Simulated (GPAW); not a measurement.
# Mo2C (P-3m1) in GPAW: single point with PBE

Aim: the single point of Mo2C with PBE.

All numbers are computed with GPAW 26.7.0; they aren't measurements. Logs are shortened: lines on timing, memory, paths and dates and some standing lists are left out, and cuts for length are marked. The log counts tension as positive stress, the text compression.

**1. The structure**

It takes space group P-3m1 (No. 164, trigonal). Conventional cell: a = 3.056 Å, b = 3.056 Å, c = 4.639 Å, α = 90.00°, β = 90.00°, γ = 120.00°. Mo (site symmetry 3m) is surrounded by 3 C at 2.11 Å. C (site symmetry -3m) has 6 Mo at 2.11 Å as nearest neighbours.

The cell comes from a database or a generator and needn't be the stable form of this composition.

**2. Single point, PBE**

Input file run.py:

```python
from ase.dft.bandgap import bandgap
from ase.io import read, write
from ase.units import GPa
from gpaw import GPAW, PW

atoms = read('Mo2C.xyz')

calc = GPAW(mode=PW(600),
            xc='PBE',
            kpts={'size': (8, 8, 5), 'gamma': True},
            occupations={'name': 'fermi-dirac', 'width': 0.05},
            nbands=30,
            maxiter=120,
            txt='gpaw.txt')
atoms.calc = calc
energy = atoms.get_potential_energy()
forces = atoms.get_forces()
stress = atoms.get_stress()
calc.write('gs.gpw')
write('result.traj', atoms)
print(f'Energy: {energy:.6f} eV')
print('Forces (eV/A):')
print(forces.round(4))
print('Stress (GPa):', (stress / GPa).round(3))
print('Fermi level:', round(calc.get_fermi_level(), 4), 'eV')
print(f'Gap: {bandgap(calc)[0]:.4f} eV, direct: {bandgap(calc, direct=True)[0]:.4f} eV')
```

Input file Mo2C.xyz:

```xyz
3
Lattice="3.0560497016 0.0000000000 0.0000000000 -1.5280248508 2.6466166768 0.0000000000 0.0000000000 0.0000000000 4.6389568500" Properties=species:S:1:pos:R:3 pbc="T T T"
Mo     1.5280248510      0.8822055588      3.4802918807
Mo    -0.0000000002      1.7644111180      1.1586649693
C      0.0000000000      0.0000000000      2.3194784250
```

Potentials or basis: GPAW PAW data sets (gpaw-data 1.2.1), pw.

Launch:

```console
> OMP_NUM_THREADS=1 python run.py
```

gpaw.txt:

```text
__  _  _
 | _ |_)|_||  |
 |__||  | ||/\| - 26.7.0

Input parameters:
  mode=PW(ecut=600.0),
  kpts=MonkhorstPack(size=(8, 8, 5), gamma=True),
  maxiter=120,
  nbands=30,
  occupations=Occupations(name='fermi-dirac', width=0.05),
  xc=XC(name='PBE')

Diagonalizing LCAO Hamiltonian
Converting LCAO to pw mode

            Mo

       C Mo

Atoms  # Å, Bohr magnetons
|   | symbol |         x |        y |        z |    initial magnetic moments |
|---|--------|-----------|----------|----------|-----------------------------|
| 0 |     Mo |  1.528025 | 0.882206 | 3.480292 | ( 0.0000,  0.0000,  0.0000) |
| 1 |     Mo | -0.000000 | 1.764411 | 1.158665 | ( 0.0000,  0.0000,  0.0000) |
| 2 |      C |  0.000000 | 0.000000 | 2.319478 | ( 0.0000,  0.0000,  0.0000) |

Unit cell  # Å
| periodic |         x |        y |        z |  lengths |     angles |
|----------|-----------|----------|----------|----------|------------|
|      yes |  3.056050 | 0.000000 | 0.000000 | 3.056050 |  90.000000 |
|      yes | -1.528025 | 2.646617 | 0.000000 | 3.056050 |  90.000000 |
|      yes |  0.000000 | 0.000000 | 4.638957 | 4.638957 | 120.000000 |

Number of symmetries: 12
Symmetry operations  # r_c * U_cc + t_c -> r_c
|    | kind |            matrix            |
|----|------|------------------------------|
|  0 |  σ   |  1, 1, 0,  0,-1, 0,  0, 0, 1 |
|  1 |  S6  |  1, 1, 0, -1, 0, 0,  0, 0,-1 |
|  2 |  E   |  1, 0, 0,  0, 1, 0,  0, 0, 1 |
|  3 |  C2  |  1, 0, 0, -1,-1, 0,  0, 0,-1 |
|  4 |  C2  |  0, 1, 0,  1, 0, 0,  0, 0,-1 |
|  5 |  C3  |  0, 1, 0, -1,-1, 0,  0, 0, 1 |
|  6 |  S6  |  0,-1, 0,  1, 1, 0,  0, 0,-1 |
|  7 |  σ   |  0,-1, 0, -1, 0, 0,  0, 0, 1 |
|  8 |  σ   | -1, 0, 0,  1, 1, 0,  0, 0, 1 |
|  9 |  i   | -1, 0, 0,  0,-1, 0,  0, 0,-1 |
| 10 |  C3  | -1,-1, 0,  1, 0, 0,  0, 0, 1 |
| 11 |  C2  | -1,-1, 0,  0, 1, 0,  0, 0,-1 |

BZ-sampling:
  Number of BZ points: 320
  Number of IBZ points: 40

  Monkhorst-Pack size: [8, 8, 5]
  Monkhorst-Pack shift: [0.0625, 0.0625, 0.0]

K-points  # in reciprocal-cell coordinates
|     |                                coordinates |     weight |
|-----|--------------------------------------------|------------|
|   0 | (  0.00000000,   0.00000000,   0.00000000) | 0.00312500 |
|   1 | (  0.00000000,   0.00000000,   0.20000000) | 0.00625000 |
|   2 | (  0.00000000,   0.00000000,   0.40000000) | 0.00625000 |
|   3 | (  0.12500000,   0.00000000,  -0.40000000) | 0.01875000 |
|   4 | (  0.12500000,   0.00000000,  -0.20000000) | 0.01875000 |
|   5 | (  0.12500000,   0.00000000,   0.00000000) | 0.01875000 |
|   6 | (  0.12500000,   0.00000000,   0.20000000) | 0.01875000 |
|   7 | (  0.12500000,   0.00000000,   0.40000000) | 0.01875000 |
|   8 | (  0.25000000,  -0.12500000,   0.00000000) | 0.01875000 |
|   9 | (  0.25000000,  -0.12500000,   0.20000000) | 0.03750000 |
| ... |                                            |            |
|  39 | (  0.50000000,   0.50000000,   0.40000000) | 0.01875000 |

Plane wave coefficients: 1266
Cutoff: 600.0 eV

Spin-components: 1 (collinear spins)
Bands:           30
Projectors:      17
Spin-degeneracy: 2
Datatype:        complex128

Parallelization:
  kpt:    1
  domain: 1
  band:   1

Density:
  Valence electrons: 32.0
  Components: 1
  Grid points: [18 18 27]
  Charge: 0.0  # |e|

Potential:
  Grid points: [18 18 27]

species:
  Mo:
    name:    Molybdenum
    Z:       42.0
    valence: 14
    core:    28
    charge:  0.0  # [|e|]
    compensation charges:
      type: gauss
      rc: 0.38  # [Å]
      lmax: 2
    cutoffs:
      filter: 2.16  # [Å]
      core: 1.42  # [Å]
    projectors
    | kind |    occ | energy [eV] | rcut [Å] |
    |------|--------|-------------|----------|
    |   4s |  2.000 |     -64.307 |    1.238 |
    |   5s |  1.000 |      -4.084 |    1.238 |
    |   4p |  6.000 |     -38.491 |    1.296 |
    |   5p |  0.000 |      -1.044 |    1.296 |
    |   4d |  5.000 |      -3.754 |    1.296 |
    |    d |        |      23.458 |    1.296 |

    Using partial waves for Mo as LCAO basis

  C:
    name:    Carbon
    Z:       6.0
    valence: 4
    core:    2
    charge:  0.0  # [|e|]
    compensation charges:
      type: gauss
      rc: 0.20  # [Å]
      lmax: 2
    cutoffs:
      filter: 1.14  # [Å]
      core: 1.14  # [Å]
    projectors
    | kind |    occ | energy [eV] | rcut [Å] |
    |------|--------|-------------|----------|
    |   2s |  2.000 |     -13.751 |    0.635 |
    |   2p |  2.000 |      -5.284 |    0.635 |
    |    s |        |      13.461 |    0.635 |
    |    p |        |      21.927 |    0.635 |
    |    d |        |       0.000 |    0.635 |

    Using partial waves for C as LCAO basis

Reference energy: -221295.773379  # eV

eigensolver:
  PPCG
  Converge bands: occupied
  niter=2

density mixing:
  MSR1-Mixer
  Pratt-step length: 0.05
  Maximum mixing coefficient: 0.75
  Old densities: 10
  SVD Regularization: 0.005
  Good broyden scale: 1.0
  Trust region scale: 1.0
  Backstep threshold: 4.0
  History deletion threshold: 6.0
  Fourier metric: weight=20.0, sigma=0.015

occupation numbers:
  Fermi-Dirac:
    width: 0.0500  # eV

poisson solver:
  ecut: 4800.0  # eV

xc functional:
  name: PBE with 2 nearest neighbor stencil

convergence criteria:
- Maximum [total energy] change in last 3 cyles: 0.0005 eV / valence electron
- Maximum integral of absolute [dens]ity change: 0.0001 electrons / valence electron
- Maximum integral of absolute [eigenst]ate change: 4e-08 eV^2 / valence electron
maximum number of iterations: 120

SCF iterations
|iter     | |      energy | eigst |  dens |
|---------|-|-------------|-------|-------|
|iter:   1| |  -36.581876 | +0.44 |       |
|iter:   2| |  -35.188741 | -1.47 | -0.86 |
|iter:   3| |  -31.969449 | -0.96 | -0.92 |
|iter:   4| |  -31.963510 | -2.52 | -1.72 |
|iter:   5| |  -31.965774c| -3.25 | -2.02 |
|iter:   6| |  -31.965778c| -4.00 | -2.33 |
|iter:   7| |  -31.965868c| -5.36 | -3.11 |
|iter:   8| |  -31.965871c| -6.82 | -3.88 |
|iter:   9| |  -31.965871c| -7.62c| -4.41c|

Converged in 9 steps
Energy contributions relative to reference atoms: (reference = -221295.773379)

Energy contributions:
  Kinetic:         -15.979834
  Coulomb:           4.621375
  Zero:             -0.557349
  External:          0.000000
  Xc:              -20.042577
  Entropy:          -0.014972
  Spinorbit:         0.000000
  ----------------------------
  Free energy:     -31.973357
  Extrapolated:    -31.965871

dipole moment: (-3.036512, -5.259394, 0.000002)  # |e|*Ang

Fermi level: 13.324
Eigenvalues  # (at kpt = [0.000, 0.000, 0.000])
| band index |      eig [eV] | occ [0-2] |
|------------|---------------|-----------|
|          0 |       -48.297 |     2.000 |
|        ... |               |           |
|         10 |         8.363 |     2.000 |
|         11 |         8.363 |     2.000 |
|         12 |        10.886 |     2.000 |
|         13 |        12.070 |     2.000 |
|         14 |        12.102 |     2.000 |
|         15 |        12.102 |     2.000 |
[... 8 lines left out ...]
|         24 |        24.713 |     0.000 |
|         25 |        27.514 |     0.000 |
|        ... |               |           |
|         29 |        33.747 |     0.000 |

No gap
No difference between direct/indirect transitions

Forces  # eV/Ang
|        x |        y |        z |
|----------|----------|----------|
| -0.00000 | -0.00000 |  0.01546 |  # Mo   0
|  0.00000 |  0.00000 | -0.01546 |  # Mo   1
|  0.00000 |  0.00000 |  0.00000 |  # C    2

Stress tensor  # eV/Ang^3
|         x |         y |         z |
|-----------|-----------|-----------|
| -0.013121 |  0.000000 |  0.000000 |
|  0.000000 | -0.013121 |  0.000000 |
|  0.000000 |  0.000000 | -0.006248 |

# Writing to gs.gpw (mode='')
```

Run time: 14 s. Hardware: 1 thread of AMD EPYC 9R45 (Zen 5), shared host; peak memory 0.18 GiB.

Results:

* Free energy: -31.9734 eV
* Pressure: 1.7 GPa
* Largest force: 0.015 eV/Å
* Band gap on the k mesh: none (metal or under the smearing width)

Forces in eV/Å, atoms in the order of the input:
```
Mo   0.000  0.000  0.015
Mo   0.000  0.000 -0.015
C    0.000  0.000  0.000
```

Caveat: the cutoff is short for stress and forces, so pressures can be off by a GPa or more.
